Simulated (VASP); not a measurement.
# CdTe in VASP: further runs

The runs below take CdTe through single point, with PBE.

Everything below comes from runs of VASP 6.6.1. Logs are shortened: lines on timing, memory, paths and dates and some standing lists are left out, and cuts for length are marked.

### 1 The slab as given

The cell holds a slab with vacuum, 8 atoms: a = 4.676 Å, b = 4.676 Å, c = 24.407 Å, α = 90.00°, β = 90.00°, γ = 60.64°.

### 2 Single point, PBE

INCAR

```
PREC = Accurate
ENCUT = 250
EDIFF = 1E-7
ISMEAR = 0
SIGMA = 0.05
LREAL = F
LASPH = T
NELM = 120
ALGO = Normal
ISIF = 2
LWAVE = F
LCHARG = F
LDIPOL = T
IDIPOL = 3
DIPOL = 0.5 0.5 0.500
GGA = PE
NBANDS = 52
LVHAR = T
LVACPOTAV = T
```

KPOINTS

```
Automatic mesh
0
Gamma
  2 2 1
```

POSCAR

```
CdTe
1.0
    4.6757524138      0.0000000000      0.0000000000
    2.2923268944      4.0752788916      0.0000000000
    0.0000000000      0.0000000000     24.4073250066
Cd Te
4 4
Direct
    0.8484730000      0.8484730000      0.2458278406
    0.1515270000      0.1515270000      0.4022747883
    0.8484730000      0.8484730000      0.5587217360
    0.1515270000      0.1515270000      0.7151686838
    0.1821900000      0.1821900000      0.2848313162
    0.8178100000      0.8178100000      0.4412782640
    0.1821900000      0.1821900000      0.5977252117
    0.8178100000      0.8178100000      0.7541721594
```

Potentials or basis: VASP PAW PBE potentials, release 64 (Cd, Te).

Launch:

```bash
> cat potpaw_PBE.64/Cd/POTCAR potpaw_PBE.64/Te/POTCAR > POTCAR
> mpirun -np 1 vasp_std > vasp.out
```

OUTCAR:

```text
PREC = Accurate
   ENCUT = 250
   EDIFF = 1E-7
   ISMEAR = 0
   LREAL = F
   LASPH = T
   NELM = 120
   ISIF = 2
   GGA = PE

 Found      3 irreducible k-points:

 Following reciprocal coordinates:
            Coordinates               Weight
  0.000000  0.000000  0.000000      1.000000
  0.500000  0.000000  0.000000      2.000000
  0.500000  0.500000  0.000000      1.000000
   k-points           NKPTS =      3   k-points in BZ     NKDIM =      3   number of bands    NBANDS=     52
   number of dos      NEDOS =    301   number of ions     NIONS =      8
   total plane-waves  NPLWV =  72576
   dimension x,y,z NGX =    24 NGY =   24 NGZ =  126
   dimension x,y,z NGXF=    48 NGYF=   48 NGZF=  252
   ions per type =               4   4
   NGX,Y,Z   is equivalent  to a cutoff of   8.53,  8.53,  8.58 a.u.
   NGXF,Y,Z  is equivalent  to a cutoff of  17.07, 17.07, 17.16 a.u.
 SYSTEM =  unknown system
   PREC   = accura    normal or accurate (medium, high low for compatibility)
   ISTART =      0    job   : 0-new  1-cont  2-samecut
   ICHARG =      2    charge: 1-file 2-atom 10-const
   ISPIN  =      1    spin polarized calculation?
   LNONCOLLINEAR =      F non collinear calculations
   LSORBIT =      F    spin-orbit coupling
   LASPH  =      T    aspherical Exc in radial PAW
   ENCUT  =  250.0 eV  18.37 Ry    4.29 a.u.   6.03  6.03 31.47*2*pi/ulx,y,z
   NELM   =    120;   NELMIN=  2; NELMDL= -5     # of ELM steps
   EDIFF  = 0.1E-06   stopping-criterion for ELM
   LREAL  =      F    real-space projection
   EDIFFG = 0.1E-05   stopping-criterion for IOM
   NSW    =      0    number of steps for IOM
   IBRION =     -1    ionic relax: 0-MD 1-quasi-New 2-CG
   NFREE  =      0    steps in history (QN), initial steepest desc. (CG)
   ISIF   =      2    stress and relaxation
   ISYM   =      2    0-nonsym 1-usesym 2-fastsym
   POTIM  = 0.5000    time-step for ionic-motion
   TEBEG  =    0.0;   TEEND  =   0.0 temperature during run
   PSTRESS=    0.0 pullay stress
   NELECT =      72.0000    total number of electrons
   NUPDOWN=      -1.0000    fix difference up-down
   EMIN   =  10.00;   EMAX   =-10.00  energy-range for DOS
   EFERMI =   0.00;   METHOD = LEGACY
   ISMEAR =     0;   SIGMA  =   0.05  broadening in eV -4-tet -1-fermi 0-gaus
   EFERMI_NEDOS =   21; number of points for ismear=-14 and -15
   IALGO  =     38    algorithm
   IMIX   =      4    mixing-type and parameters
     AMIX     =   0.40;   BMIX     =  1.00
     AMIX_MAG =   1.60;   BMIX_MAG =  1.00
  volume/ion in A,a.u.               =      58.14       392.32
  Fermi-wavevector in a.u.,A,eV,Ry     =   0.879041  1.661147 10.513409  0.772714
  Thomas-Fermi vector in A             =   1.999211
   LORBIT       =      0    0 simple, 1 ext, 2 COOP (PROOUT), +10 PAW based schemes
   GGA     = PE    functional components
   LHFCALC =     F    Hartree Fock is set to
   AEXX    =    0.0000 exact exchange contribution
   IVDW    =     0    specifies the selected vdW correction
   LEPSILON=     F    determine dielectric tensor
   LRPA    =     F    only Hartree local field effects (RPA)
 non-spin polarized calculation
 Gauss-broadening in eV      SIGMA  =   0.05
  energy-cutoff  :      250.00
  volume of cell :      465.08
 maximum number of plane-waves:      4176
   NGX = 13   NGY = 13   NGZ = 63

 number of electron      72.0000068 magnetization

 dipolmoment           0.000000      0.000000      0.285542 electrons x Angstroem

 Free energy of the ion-electron system (eV)
  ---------------------------------------------------
  ext. energy  EPLUGINS =         0.00000000
  ---------------------------------------------------
  free energy    TOTEN  =       -15.58990097 eV

  energy without entropy =      -15.57137947  energy(sigma->0) =      -15.58064022

 E-fermi :  -0.0981     XC(G=0):  -5.6456

 val. band max:       -0.1163882791   @ k =   0.0000   0.0000   0.0000
 cond. band min:      -0.0945092089   @ k =   0.0000   0.0000   0.0000
 fundamental gap:      0.0218790702
 Fermi energy:        -0.0980945162

 k-point     1 :       0.0000    0.0000    0.0000
  band No.  band energies     occupation
      1     -11.9352      2.00000
      2     -11.3413      2.00000
      3     -10.8986      2.00000
      4     -10.2921      2.00000
      5      -9.5754      2.00000
      6      -9.5696      2.00000
[... 40 lines left out ...]
     47       4.2436      0.00000
     48       4.6247      0.00000

 k-point     2 :       0.5000    0.0000    0.0000
  band No.  band energies     occupation
      1     -11.7152      2.00000
      2     -11.1315      2.00000
      3     -10.6967      2.00000
      4     -10.1037      2.00000
      5      -9.5370      2.00000
      6      -9.5086      2.00000
[... 40 lines left out ...]
     47       4.9455      0.00000
     48       5.4048      0.00000

 k-point     3 :       0.5000    0.5000    0.0000
  band No.  band energies     occupation
      1     -11.7113      2.00000
      2     -11.1273      2.00000
      3     -10.6918      2.00000
      4     -10.1007      2.00000
      5      -9.5314      2.00000
      6      -9.5081      2.00000
[... 40 lines left out ...]
     47       5.0741      0.00000
     48       5.4448      0.00000
 [bands above 48 left out]

------------------------ aborting loop because EDIFF is reached ----------------------------------------

  FORCE on cell =-STRESS in cart. coord.  units (eV):
  Direction    XX          YY          ZZ          XY          YZ          ZX
  --------------------------------------------------------------------------------------
  -------------------------------------------------------------------------------------
  Total       -2.3386404     -2.3640204     -6.1795867      0.0225601     -0.0157640     -0.0269541
  in kB       -8.0564740     -8.1439064    -21.2883001      0.0777183     -0.0543062     -0.0928551
  external PRESSURE =     -12.4962269 kB  Pullay stress =       0.0000000 kB

 VOLUME and BASIS-vectors are now :
 -----------------------------------------------------------------------------
  energy-cutoff  :      250.00
  volume of cell :      465.08
      direct lattice vectors                 reciprocal lattice vectors
     4.675752414  0.000000000  0.000000000     0.213869322 -0.120300576  0.000000000
     2.292326894  4.075278892  0.000000000     0.000000000  0.245381979  0.000000000
     0.000000000  0.000000000 24.407325007     0.000000000  0.000000000  0.040971307

 POSITION                                       TOTAL-FORCE (eV/Angst)
 -----------------------------------------------------------------------------------
      5.91223      3.45776      6.00000        -0.026499     -0.015498      0.423415
      1.05585      0.61751      9.81845         0.006344      0.003710      0.083879
      5.91223      3.45776     13.63690        -0.023826     -0.013935     -0.019928
      1.05585      0.61751     17.45535         0.021330      0.012475     -0.197531
      1.26951      0.74248      6.95197         0.016073      0.009400     -0.557904
      5.69856      3.33280     10.77042         0.036149      0.021142      0.035059
      1.26951      0.74248     14.58887        -0.018505     -0.010823      0.011263
      5.69856      3.33280     18.40733        -0.011066     -0.006472      0.221746
 -----------------------------------------------------------------------------------
    total drift:                               -0.000957     -0.000560      0.000626

  FREE ENERGIE OF THE ION-ELECTRON SYSTEM (eV)
  ---------------------------------------------------
  free  energy   TOTEN  =       -15.5899009672 eV

  energy  without entropy=      -15.5713794705  energy(sigma->0) =      -15.58064022

 vacuum level on the upper side and lower side of the slab         5.516         2.801
```

It took 85 s on 1 thread of Intel Xeon Platinum 8488C (Sapphire Rapids), shared host; peak memory 0.24 GiB.

The run converged, but a check on its numbers failed (symmetry, net force, bounds or a known fault of this set-up), so they aren't taken as properties of the slab.

Caveat: the k mesh is coarse (spacing up to 0.77 Å⁻¹), so the values aren't converged; the cutoff lies under the usual one of these potentials, so the numbers hold a large basis-set error; spin-orbit coupling is left out, which moves the levels of the heavy elements.

### 3 Single point, PBE

This run uses another cell than the first one, of 39.08 Å³/atom, 0.672 times its volume.

Edit INCAR of step 2 so:

```diff
@@ -1,3 +1,3 @@
 PREC = Accurate
-ENCUT = 250
+ENCUT = 400
 EDIFF = 1E-7
```

KPOINTS

```
Automatic mesh
0
Gamma
  4 4 1
```

POSCAR

```
CdTe
1.0
    4.6757524138      0.0000000000      0.0000000000
    2.2923268944      4.0752788916      0.0000000000
    0.0000000000      0.0000000000     16.4073250066
Cd Te
4 4
Direct
    0.8484730000      0.8484730000      0.1218967747
    0.1515270000      0.1515270000      0.3546252358
    0.8484730000      0.8484730000      0.5873536970
    0.1515270000      0.1515270000      0.8200821581
    0.1821900000      0.1821900000      0.1799178419
    0.8178100000      0.8178100000      0.4126463030
    0.1821900000      0.1821900000      0.6453747642
    0.8178100000      0.8178100000      0.8781032253
```

Potentials or basis: VASP PAW PBE potentials, release 64 (Cd, Te).

Launch:

```bash
> cat potpaw_PBE.64/Cd/POTCAR potpaw_PBE.64/Te/POTCAR > POTCAR
> mpirun -np 1 vasp_std > vasp.out
```

It took 2.4 min on 1 thread of Intel Xeon Platinum 8488C (Sapphire Rapids), shared host; peak memory 0.31 GiB.

These settings aren't checked as converged: the numbers below hold their error.

Results:

```yaml
Free_energy: -18.2596 eV
Largest_force: 0.829 eV/Å
Band_gap_on_the_k_mesh: 0.01 eV, direct
```

Caveat: spin-orbit coupling is left out, which moves the levels of the heavy elements.

### 4 Single point, PBE

This run uses another cell than the first one, of 48.61 Å³/atom, 0.836 times its volume.

INCAR is that of step 3.

KPOINTS is that of step 3.

POSCAR

```
CdTe
1.0
    4.6757524138      0.0000000000      0.0000000000
    2.2923268944      4.0752788916      0.0000000000
    0.0000000000      0.0000000000     20.4073250066
Cd Te
4 4
Direct
    0.8484730000      0.8484730000      0.1960080510
    0.1515270000      0.1515270000      0.3831198600
    0.8484730000      0.8484730000      0.5702316691
    0.1515270000      0.1515270000      0.7573434781
    0.1821900000      0.1821900000      0.2426565219
    0.8178100000      0.8178100000      0.4297683309
    0.1821900000      0.1821900000      0.6168801400
    0.8178100000      0.8178100000      0.8039919490
```

Launch:

```bash
> cat potpaw_PBE.64/Cd/POTCAR potpaw_PBE.64/Te/POTCAR > POTCAR
> mpirun -np 1 vasp_std > vasp.out
```

It took 3 min on 1 thread of Intel Xeon Platinum 8488C (Sapphire Rapids), shared host; peak memory 0.37 GiB.

The run converged, but some of its settings lie outside the range that counts as converged, so its numbers aren't taken as properties of the slab.

What came out:

- Free energy: -17.6413 eV
- Largest force: 0.764 eV/Å
- Band gap on the k mesh: none (metal or under the smearing width)

Caveat: the k mesh is coarse (spacing up to 0.39 Å⁻¹), so the values aren't converged.
